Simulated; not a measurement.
Mo2N: single point with PBEsol

Mo2N:

```xyz
3
Lattice="1.4408 0.8318 5.0021 -1.4408 0.8318 5.0021 0.0000 -1.6637 5.0021" Properties=species:S:1:pos:R:3 pbc="T T T"
Mo    0.0006    0.0062   11.3530
Mo    0.0066   -0.0446    3.6506
N     0.0318   -0.0108    0.0182
```

The cell comes from a database or a generator and needn't be the stable form of this composition.

The cell isn't the ideal one: atoms moved at random, drawn with an rms of 0.05 Å.

```json
{
  "Program": "unnamed code",
  "Task": "single point",
  "Functional": "PBEsol",
  "Potentials or basis": "built-in PAW",
  "Cutoff": "420 eV (not typed: the program's choice for these potentials)",
  "k mesh": "11 × 11 × 11",
  "Occupations": "fermi-dirac, width 0.05 eV",
  "Spin": "no spin polarisation"
}
```

```json
{
  "Pressure": "-6.5 GPa",
  "Largest force": "0.388 eV/Å",
  "Band gap on the k mesh": "none (metal or under the smearing width)"
}
```

Forces on the atoms (eV/Å):
```
Mo   0.118 -0.128  0.129
Mo   0.058  0.175  0.214
N   -0.176 -0.047 -0.342
```

Stress tensor (GPa, compression positive):
```
-6.06  0.24  0.30
 0.24 -4.11 -1.21
 0.30 -1.21 -9.31
```

Levels at points of the mesh, in eV from the Fermi level:
```
           k point  band 13  band 14  band 15  band 16  band 17  band 18  band 19  band 20
(0.00, 0.00, 0.00)    -4.07    -1.86    -1.50    -1.47    -0.41     0.39     0.48     0.84
```

Run time: 17 s on 2 threads of Arm Neoverse V2 (shared host), peak memory 0.71 GiB.

Caveat: the PAW data sets come from PBE, with cores solved anew for the run's functional, which leaves a small shift of forces and pressure.
